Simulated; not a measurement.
The system is MnIr.

```xyz
2
Lattice="2.7259 0.0000 0.0000 0.0000 2.7259 0.0000 0.0000 0.0000 3.6430" Properties=species:S:1:pos:R:3 pbc="T T T"
Ir    0.0000    0.0000    0.0000
Mn    1.3629    1.3629    1.8215
```

Base run:

```yaml
Program: an electronic-structure code
Functional: PBE
Potentials_or_basis: built-in PAW
Cutoff: "420 eV (not typed: the program's choice for these potentials)"
k_mesh: 10 × 10 × 7
Occupations: fermi-dirac, width 0.05 eV
Spin: collinear spin, ferromagnetic start
Starting_moments: "[0.6, 4.0] μB"
```

Its results: band gap on the k mesh none (metal or under the smearing width); pressure -10.3 GPa.

Problem. The run is repeated on the same cell with these changes: spin from collinear spin, ferromagnetic start to no spin polarisation. What comes out?

Solution. Band gap on the k mesh none (metal or under the smearing width); pressure -17.1 GPa.

Caveats: the starting moments weren't kept (some runs).

Cost: of two timed runs behind this (PBE single point; inputs of 2 atoms), the shorter needed 1.1 s of wall time and the longer 4.3 s, on 2 threads of Arm Neoverse V2. The hosts were shared, so the times are rough. The program was a development build.
